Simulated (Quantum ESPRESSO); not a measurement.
# SiS2 (I-42d) in Quantum ESPRESSO: reference runs

Reference runs on SiS2: the cell as given.

All numbers are computed with Quantum ESPRESSO 7.5; they aren't measurements. Logs are shortened: lines on timing, memory, paths and dates and some standing lists are left out, and cuts for length are marked.

**1. The structure**

The structure is tetragonal, space group I-42d (No. 122). Conventional cell: a = 5.559 Å, b = 5.559 Å, c = 8.674 Å, α = 90.00°, β = 90.00°, γ = 90.00°. S (site symmetry 2) is surrounded by 2 Si at 2.14 Å. Around Si (site symmetry -4) lie 4 S at 2.14 Å.

The cell comes from a database or a generator and needn't be the stable form of this composition.

**2. Single point, PBE**

File pw.in:

```
&CONTROL
  calculation = 'scf'
  prefix = 'pwscf'
  outdir = './tmp'
  pseudo_dir = './pseudo'
  tprnfor = .true.
  tstress = .true.
  disk_io = 'low'
/
&SYSTEM
  ibrav = 0
  celldm(1) = 8
  nat = 6
  ntyp = 2
  ecutwfc = 55
  ecutrho = 440
  nbnd = 24
  occupations = 'smearing'
  smearing = 'fd'
  degauss = 0.00367493
/
&ELECTRONS
  conv_thr = 1.2d-09
  electron_maxstep = 120
  mixing_beta = 0.5
/
ATOMIC_SPECIES
S     32.0600 s_pbe_v1.4.uspp.F.UPF
Si    28.0850 Si.pbe-n-rrkjus_psl.1.0.0.UPF
CELL_PARAMETERS alat
 -0.6565888133809   0.6565888133809   1.0244630224389
  0.6565888133809  -0.6565888133809   1.0244630224389
  0.6565888133809   0.6565888133809  -1.0244630224389
ATOMIC_POSITIONS crystal
S      0.6579888700    0.6250000000    0.5329888700
S      0.3750000000    0.9079888700    0.0329888700
S      0.8750000000    0.3420111300    0.9670111300
S      0.0920111300    0.1250000000    0.4670111300
Si     0.0000000000    0.0000000000    0.0000000000
Si     0.7500000000    0.2500000000    0.5000000000
K_POINTS automatic
7 7 7 0 0 0
```

File pp_density.in:

```
&INPUTPP
  prefix = 'pwscf'
  outdir = './tmp'
  filplot = 'density.dat'
  plot_num = 0
/
&PLOT
  nfile = 1
  filepp(1) = 'density.dat'
  iflag = 3
  output_format = 6
  fileout = 'density.cube'
/
```

File pp_potential.in:

```
&INPUTPP
  prefix = 'pwscf'
  outdir = './tmp'
  filplot = 'potential.dat'
  plot_num = 11
/
&PLOT
  nfile = 1
  filepp(1) = 'potential.dat'
  iflag = 3
  output_format = 6
  fileout = 'potential.cube'
/
```

Potentials or basis: SSSP 1.3 efficiency PBE.

On the command line:

```
$ OMP_NUM_THREADS=1 mpirun -n 2 pw.x -nk 2 -in pw.in > pw.out
$ OMP_NUM_THREADS=1 mpirun -n 1 pp.x -in pp_density.in > pp_density.out
$ OMP_NUM_THREADS=1 mpirun -n 1 pp.x -in pp_potential.in > pp_potential.out
```

pw.out:

```text
This program is part of the open-source Quantum ESPRESSO suite
     for quantum simulation of materials; please cite
[... 6 lines left out ...]
     using ibrav=0 with symmetry is DISCOURAGED, use correct ibrav instead

     K-points division:     npool     =       2
     Subspace diagonalization in iterative solution of the eigenvalue problem:
     a serial algorithm will be used

     G-vector sticks info
     --------------------
     sticks:   dense  smooth     PW     G-vecs:    dense   smooth      PW
     Sum        4251    2129    611               140875    49811    7745

     Using Slab Decomposition

     bravais-lattice index     =            0
     lattice parameter (alat)  =       8.0000  a.u.
     unit-cell volume          =     904.5096 (a.u.)^3
     number of atoms/cell      =            6
     number of atomic types    =            2
     number of electrons       =        32.00
     number of Kohn-Sham states=           24
     kinetic-energy cutoff     =      55.0000  Ry
     charge density cutoff     =     440.0000  Ry
     scf convergence threshold =      1.2E-09
     mixing beta               =       0.5000
     number of iterations used =            8  plain     mixing
     Exchange-correlation= PBE
                           (   1   4   3   4   0   0   0)

     celldm(1)=   8.000000  celldm(2)=   0.000000  celldm(3)=   0.000000
     celldm(4)=   0.000000  celldm(5)=   0.000000  celldm(6)=   0.000000

     crystal axes: (cart. coord. in units of alat)
               a(1) = (  -0.656589   0.656589   1.024463 )
               a(2) = (   0.656589  -0.656589   1.024463 )
               a(3) = (   0.656589   0.656589  -1.024463 )

     reciprocal axes: (cart. coord. in units 2 pi/alat)
               b(1) = (  0.000000  0.761512  0.488061 )
               b(2) = (  0.761512  0.000000  0.488061 )
               b(3) = (  0.761512  0.761512  0.000000 )

     PseudoPot. # 1 for S  read from file:
     s_pbe_v1.4.uspp.F.UPF
     Pseudo is Ultrasoft + core correction, Zval =  6.0
     Generated by new atomic code, or converted to UPF format
     Using radial grid of  907 points,  6 beta functions with:
                l(1) =   0
                l(2) =   0
                l(3) =   1
                l(4) =   1
                l(5) =   2
                l(6) =   2
     Q(r) pseudized with  8 coefficients,  rinner =    1.300   1.300   1.300
                                                       1.300   1.300

     PseudoPot. # 2 for Si read from file:
     Si.pbe-n-rrkjus_psl.1.0.0.UPF
     Pseudo is Ultrasoft + core correction, Zval =  4.0
     Generated using "atomic" code by A. Dal Corso  v.5.1
     Using radial grid of 1141 points,  6 beta functions with:
                l(1) =   0
                l(2) =   0
                l(3) =   1
                l(4) =   1
                l(5) =   2
                l(6) =   2
     Q(r) pseudized with 0 coefficients

     atomic species   valence    mass     pseudopotential
     S                 6.00    32.06000     S ( 1.00)
     Si                4.00    28.08500     Si( 1.00)

      8 Sym. Ops. (no inversion) found ( 4 have fractional translation)

   Cartesian axes

     site n.     atom                  positions (alat units)
         1        S      tau(   1) = (   0.3282944   0.3716147   0.7683473  )
         2        S      tau(   2) = (   0.3716147  -0.3282944   1.2805788  )
         3        S      tau(   3) = (   0.2849742   0.9848832   0.2561158  )
         4        S      tau(   4) = (   0.3282944   0.2849742  -0.2561158  )
         5        Si     tau(   5) = (   0.0000000   0.0000000   0.0000000  )
         6        Si     tau(   6) = (   0.0000000   0.6565888   0.5122315  )

     number of k points=    40  Fermi-Dirac smearing, width (Ry)=  0.0037
                       cart. coord. in units 2pi/alat
        k(    1) = (   0.0000000   0.0000000   0.0000000), wk =   0.0058309
        k(    2) = (   0.1087874   0.1087874   0.0000000), wk =   0.0233236
        k(    3) = (   0.2175747   0.2175747   0.0000000), wk =   0.0233236
        k(    4) = (   0.3263621   0.3263621   0.0000000), wk =   0.0233236
        k(    5) = (   0.1087874   0.0000000   0.0697229), wk =   0.0466472
        k(    6) = (   0.2175747   0.1087874   0.0697229), wk =   0.0932945
[... 32 lines left out ...]
        k(   39) = (  -0.0000000  -0.0000000   0.4183376), wk =   0.0116618
        k(   40) = (  -0.0000000   0.6527242  -0.0000000), wk =   0.0233236

     Dense  grid:   140875 G-vectors     FFT dimensions: (  80,  80,  80)

     Smooth grid:    49811 G-vectors     FFT dimensions: (  60,  60,  54)

     Initial potential from superposition of free atoms

     starting charge      31.9987, renormalised to      32.0000
     Starting wfcs are   24 randomized atomic wfcs

     Self-consistent Calculation

     iteration #  1     ecut=    55.00 Ry     beta= 0.50
     Davidson diagonalization with overlap
     ethr =  1.00E-02,  avg # of iterations =  3.5

     Threshold (ethr) on eigenvalues was too large:
     Diagonalizing with lowered threshold

     Davidson diagonalization with overlap
     ethr =  6.13E-04,  avg # of iterations =  4.0

     total energy              =    -119.47823890 Ry
     estimated scf accuracy    <       0.19659382 Ry
[... 50 lines left out ...]
     iteration #  9     ecut=    55.00 Ry     beta= 0.50
     Davidson diagonalization with overlap
     ethr =  1.05E-10,  avg # of iterations =  2.0

     End of self-consistent calculation

          k = 0.0000 0.0000 0.0000 (  6195 PWs)   bands (ev):

   -10.6583  -8.3078  -8.3078  -7.8187  -4.8636  -1.3320  -1.3320  -0.5216
    -0.4775   0.3275   1.8414   2.1944   2.1944   3.0287   3.0287   3.3771
     6.7272   7.7386   7.9542   9.1498   9.1498   9.7867  11.0464  11.0465
[... 57 lines left out ...]
    -9.8665  -9.3214  -8.4075  -8.2379  -3.6517  -2.7236  -0.7871  -0.4089
     0.4493   1.0171   1.4449   1.7022   2.6039   2.8497   3.1901   3.3038
     7.2279   7.5699   8.1293   8.2906   9.0991   9.2615  10.2358  10.7144

          k = 0.1088-0.1088 0.1394 (  6233 PWs)   bands (ev):

   -10.4713  -8.5469  -8.3532  -8.0316  -4.4716  -1.7893  -1.1354  -0.7363
     0.4359   0.5141   1.8177   1.9334   2.2728   2.6954   2.9561   3.2495
     7.2930   7.8256   8.0016   8.6763   8.9696   9.8463  10.5250  10.8567

          k = 0.3264 0.0000 0.2092 (  6224 PWs)   bands (ev):
[... 13 lines left out ...]
   -10.0173  -9.1437  -8.4180  -8.2096  -3.8064  -2.4578  -0.8981  -0.4927
     0.6006   0.9563   1.5097   1.5437   2.4805   2.8438   3.1605   3.3379
     7.1791   7.4856   8.1429   8.2915   9.0788   9.6023  10.5270  10.5373

          k = 0.1088-0.2176 0.2092 (  6223 PWs)   bands (ev):

   -10.2475  -8.8773  -8.3843  -8.1259  -4.1315  -2.0807  -1.0434  -0.5935
     0.6695   0.8601   1.3643   1.7587   2.2381   2.8301   3.0860   3.2713
     7.3826   7.6569   8.0186   8.4302   9.1681   9.9205  10.3164  10.8757

          k = 0.2176 0.2176 0.1394 (  6222 PWs)   bands (ev):
[... 37 lines left out ...]
   -10.1646  -8.9695  -8.3797  -8.2130  -3.9694  -2.0585  -1.0325  -0.6579
     0.9109   1.0481   1.2169   1.6776   1.9178   2.8500   3.1806   3.2778
     7.2594   7.7263   7.8682   8.3414   8.9870   9.8416  10.4397  10.8558

          k = 0.1088-0.1088 0.2789 (  6256 PWs)   bands (ev):

   -10.2166  -8.8385  -8.3930  -8.2693  -3.9612  -2.1018  -0.9189  -0.7598
     0.8547   1.0396   1.4793   1.5492   2.1567   2.6190   3.0962   3.2788
     7.3377   7.4795   8.0299   8.1798   8.5785   9.6892  10.4408  11.0551

          k =-0.0000 0.4351-0.1394 (  6227 PWs)   bands (ev):

   -10.0458  -9.1482  -8.4115  -8.1654  -3.8989  -2.1298  -1.0803  -0.4692
     0.7322   0.8440   1.4020   1.5069   2.2445   2.8121   3.1530   3.3757
     7.2407   7.7218   7.8369   8.7510   9.2678   9.8904  10.2254  10.9070

          k =-0.6527-0.2176-0.1394 (  6239 PWs)   bands (ev):

    -9.9757  -9.1731  -8.4212  -8.2771  -3.6746  -2.3962  -0.8593  -0.5465
     0.6850   1.0894   1.3600   1.5588   2.1883   2.7734   3.1839   3.3914
     7.0638   7.5241   7.8062   8.5315   8.7580   9.5867  10.5550  10.8591

          k = 0.0000 0.3264-0.0697 (  6234 PWs)   bands (ev):

   -10.2367  -8.9158  -8.4128  -8.0571  -4.1570  -2.0275  -1.2078  -0.3252
     0.3958   0.7437   1.4959   1.8335   2.4628   2.6066   3.0012   3.2937
     7.5354   7.6894   8.0219   8.7261   9.6257   9.7552  10.0892  11.3485

          k = 0.1088 0.4351-0.0697 (  6219 PWs)   bands (ev):

    -9.9627  -9.2102  -8.4401  -8.2083  -3.7348  -2.4417  -0.8842  -0.3876
     0.4691   0.8366   1.5101   1.7159   2.3138   2.8007   3.1188   3.4078
     7.2209   7.6019   7.8790   8.7500   9.0750   9.4022  10.2266  11.0947

          k =-0.5439-0.2176-0.0697 (  6229 PWs)   bands (ev):

    -9.7396  -9.4283  -8.4075  -8.3325  -3.3603  -2.8528  -0.6690  -0.4541
     0.4842   0.9174   1.4595   1.6684   2.5869   2.6580   3.2551   3.3697
     7.1270   7.4621   8.0663   8.5061   8.5805   9.0705  10.6508  10.8981

          k =-0.0000 0.2176-0.0000 (  6213 PWs)   bands (ev):

   -10.4650  -8.6095  -8.3692  -7.9311  -4.5178  -1.8130  -1.3205  -0.2925
     0.2332   0.3186   1.9822   2.0698   2.1896   2.7514   2.8814   3.1602
     7.2544   8.0271   8.1563   8.7629   9.3756   9.9991  10.1013  11.3908

          k = 0.1088 0.3264-0.0000 (  6233 PWs)   bands (ev):

   -10.1998  -8.9476  -8.4161  -8.0860  -4.0937  -2.2810  -0.9942  -0.2647
     0.2778   0.7808   1.5035   1.9738   2.5157   2.5684   3.0550   3.2117
     7.4962   7.6804   8.1051   8.7473   9.2917   9.7434  10.0315  11.0922

          k = 0.2176 0.4351-0.0000 (  6238 PWs)   bands (ev):

    -9.8109  -9.3702  -8.3999  -8.2774  -3.5212  -2.8904  -0.5753  -0.3679
     0.4092   0.7223   1.5479   1.7910   2.5449   2.8141   3.2132   3.3525
     7.3547   7.4292   8.1795   8.5957   8.7870   8.8537  10.3150  11.2223

          k =-0.0000-0.0000 0.2789 (  6271 PWs)   bands (ev):
[... 7 lines left out ...]
   -10.0628  -9.0240  -8.4037  -8.3565  -3.6728  -2.3412  -0.7660  -0.6680
     0.9922   1.3024   1.3599   1.7036   1.8055   2.4164   3.1850   3.2798
     7.1869   7.2616   7.6137   8.0901   8.6291   9.6953  10.5118  11.1057

          k =-0.0000 0.5439-0.0697 (  6257 PWs)   bands (ev):

    -9.8586  -9.2976  -8.4577  -8.2951  -3.4952  -2.4886  -0.8185  -0.4916
     0.7438   0.9252   1.5115   1.7374   1.9031   2.7669   3.0759   3.4855
     6.9375   7.4372   7.5416   8.4191   8.9684   9.6004  10.6098  11.1582

          k =-0.6527-0.1088-0.0697 (  6240 PWs)   bands (ev):

    -9.8183  -9.3249  -8.4148  -8.3843  -3.3289  -2.6811  -0.6475  -0.5592
     0.9349   1.0660   1.4375   1.5954   2.1410   2.3188   3.2943   3.3499
     6.9557   7.1589   7.5859   7.9887   8.9821   9.4771  10.7591  11.0334

          k = 0.0000 0.4351 0.0000 (  6238 PWs)   bands (ev):
[... 13 lines left out ...]
    -9.8522  -9.2854  -8.4047  -8.4047  -3.3441  -2.6773  -0.5591  -0.5591
     1.1442   1.5106   1.6528   1.6742   1.6742   1.7203   3.3160   3.3160
     7.0281   7.2431   7.3152   7.3152   9.1087   9.7264  10.5754  11.0542

          k =-0.0000 0.6527-0.0000 (  6266 PWs)   bands (ev):

    -9.6283  -9.5321  -8.4354  -8.3815  -3.1099  -2.8879  -0.5812  -0.4982
     0.9835   1.2457   1.4285   1.7337   1.8034   2.1839   3.2724   3.4272
     6.8405   7.2201   7.2770   7.6603   9.3270   9.5082  10.8178  10.9069

     the Fermi energy is     4.6879 ev

!    total energy              =    -119.50745789 Ry
     estimated scf accuracy    <          6.5E-10 Ry
     smearing contrib. (-TS)   =      -0.00000000 Ry
     internal energy E=F+TS    =    -119.50745789 Ry

     The total energy is F=E-TS. E is the sum of the following terms:
     one-electron contribution =      -5.26435356 Ry
     hartree contribution      =      16.38358357 Ry
     xc contribution           =     -46.22606766 Ry
     ewald contribution        =     -84.40062024 Ry

     convergence has been achieved in   9 iterations

     Forces acting on atoms (cartesian axes, Ry/au):

     atom    1 type  1   force =     0.00000000   -0.00986064    0.00000000
     atom    2 type  1   force =    -0.00986064   -0.00000000    0.00000000
     atom    3 type  1   force =     0.00986064    0.00000000    0.00000000
     atom    4 type  1   force =    -0.00000000    0.00986064    0.00000000
     atom    5 type  2   force =     0.00000000    0.00000000   -0.00000000
     atom    6 type  2   force =     0.00000000    0.00000000    0.00000000

     Total force =     0.019721     Total SCF correction =     0.000010

     Computing stress (Cartesian axis) and pressure

          total   stress  (Ry/bohr**3)                   (kbar)     P=       21.66
   0.00015943   0.00000000   0.00000000           23.45        0.00        0.00
   0.00000000   0.00015943   0.00000000            0.00       23.45        0.00
   0.00000000   0.00000000   0.00012296            0.00        0.00       18.09

=------------------------------------------------------------------------------=
   JOB DONE.
=------------------------------------------------------------------------------=
```

It took 45 s on 2 MPI ranks of AMD EPYC 9R45 (Zen 5), shared host; peak memory 0.76 GiB.

Results:

* Free energy: -1625.9818 eV
* Pressure: 2.2 GPa
* Largest force: 0.254 eV/Å
* Band gap on the k mesh: 3.24 eV, indirect (least direct gap 3.35 eV)

Forces on the atoms (eV/Å):
```
S    0.000 -0.254  0.000
S   -0.254  0.000  0.000
S    0.254  0.000  0.000
S    0.000  0.254  0.000
Si   0.000  0.000  0.000
Si   0.000  0.000  0.000
```

Caveat: an odd mesh through Γ misses points on the zone boundary, where band edges often lie.
